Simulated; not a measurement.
Wanted: the native input for a run.

- Task: elastic constants
- Functional: r2SCAN
- Potentials or basis: all-electron LAPW, inner shells corrected to Dirac's equation
- Cutoff: 278 eV (chosen from the basis error)
- Basis error allowed: 0.002 eV/atom
- k mesh: 5 × 5 × 3
- Occupations: methfessel-paxton, width 0.01 eV
- Spin: collinear spin, antiferromagnetic start
- Starting moments: [0.5, -0.5, 0.0, 0.0] μB
- Search for lower states: off

The system is CdSe (Cadmoselite).

```
CELL_PARAMETERS angstrom
4.30000 0.00000 0.00000
-2.15000 3.72391 0.00000
0.00000 0.00000 7.02000
ATOMIC_POSITIONS crystal
Cd 0.66667 0.33333 0.50000
Cd 0.33333 0.66667 0.00000
Se 0.66667 0.33333 0.88500
Se 0.33333 0.66667 0.38500
```

The input as run:

input.yaml

```yaml
crystal:
  lattice:
    - [4.3, 0.0, 0.0]
    - [-2.15, 3.7239092363, 0.0]
    - [0.0, 0.0, 7.02]
  atoms:
    - { symbol: Cd, position: [0.6666666667, 0.3333333333, 0.5], spin: 0.5 }
    - { symbol: Cd, position: [0.3333333333, 0.6666666667, 0.0], spin: -0.5 }
    - { symbol: Se, position: [0.6666666667, 0.3333333333, 0.885] }
    - { symbol: Se, position: [0.3333333333, 0.6666666667, 0.385] }
kpoints:
  mp_grid: { grid: [5, 5, 3] }
scf:
  occupations: { method: methfessel_paxton, width: 0.01 }
  lower_state_search: "off"
hamiltonian:
  xc: r2scan
  pseudopotentials:
    kind: all_electron
    lapw: { basis_error: 0.002 }
    dirac_shells: { Cd: ["3p", "3d"], Se: ["3p"] }
magnetization:
  spin_polarized: true
output:
  forces: true
  stress: true
elastic:
  mode: relaxed_ion
  stencil: two_point
```

Potentials or basis: all-electron LAPW, inner shells corrected to Dirac's equation.

The run is started by

```bash
$ dft run input.yaml --threads 2 --pin off --max-ram 6144MiB --backend cpu --events-out ev --progress --plain --runs-dir out
```

It gave:

The pressure is 1.5 GPa and the band gap on the k mesh is 1.17 eV, direct. The net moment is 0.00 μB per cell. The absolute moment is 0.00 μB per cell. The voigt bulk modulus is 58 GPa.

Caveat: a metal's response needs a denser mesh; the starting moments weren't kept.

Run time: 8.1 min on 2 threads of AMD EPYC 9R45 96-Core Processor (Zen 5), with other jobs on the host, peak memory 1.1 GiB.
